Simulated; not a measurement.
Crystal: Al2O3.

```xyz
10
Lattice="2.3988 1.3849 4.4627 -2.3988 1.3849 4.4627 0.0000 -2.7699 4.4627" Properties=species:S:1:pos:R:3 pbc="T T T"
Al    0.0000    0.0000    9.2806
Al    0.0000    0.0000    4.1075
Al    0.0000    0.0000    6.6941
Al    0.0000    0.0000    0.0000
O    -0.6910   -1.2973    5.4640
O    -1.4690   -0.0502    7.9241
O     0.7780   -1.2471    7.9241
O    -0.7780    1.2471    5.4640
O     1.4690    0.0502    5.4640
O     0.6910    1.2973    7.9241
```

Measurements of this composition are mostly on another form, of space group No. 167.

Base run:

- Program: an electronic-structure code
- Functional: r2SCAN
- Potentials or basis: built-in PAW
- Cutoff: 500 eV (not typed: the program's choice for these potentials)
- k mesh: 7 × 7 × 7
- Occupations: fermi-dirac, width 0.05 eV
- Spin: no spin polarisation

Its results: band gap on the k mesh 6.94 eV, indirect (least direct gap 6.95 eV); pressure 0.8 GPa; largest force 0.043 eV/Å.

Task: After a change of settings the same cell gave: band gap on the k mesh 6.09 eV, direct; pressure 8.0 GPa; largest force 0.248 eV/Å. Which change was it?
A. functional from r2SCAN to LDA; cutoff from 500 eV (not typed: the program's choice for these potentials) to 420 eV (not typed: the program's choice for these potentials)
B. functional from r2SCAN to PBE; cutoff from 500 eV (not typed: the program's choice for these potentials) to 420 eV (not typed: the program's choice for these potentials); k mesh from 7 × 7 × 7 to 3 × 3 × 3
C. functional from r2SCAN to PBE; cutoff from 500 eV (not typed: the program's choice for these potentials) to 250 eV

Result: B.

Caveats: some runs use coarse meshes; the PAW data sets come from PBE, with cores solved anew for the run's functional, which leaves a small shift of forces and pressure (some runs); odd divisions of the mesh miss points on the zone boundary, where band edges often lie, so the gap on the mesh can be too wide (some runs).

Wall time of the runs with 10 atoms in the input: PBE single point (3 runs), 0.47 to 2.3 s each; LDA band structure, 16 s; r2SCAN band structure, 26 s. They ran on 4 threads of Arm Neoverse N1 or Arm Neoverse V1. Launch command: `dft run input.yaml --threads 4 --pin off --max-ram 11264MiB --backend cpu --events-out ev --progress --plain --runs-dir out`. This isn't a like-for-like benchmark. The hosts were shared, and the program was a development build.
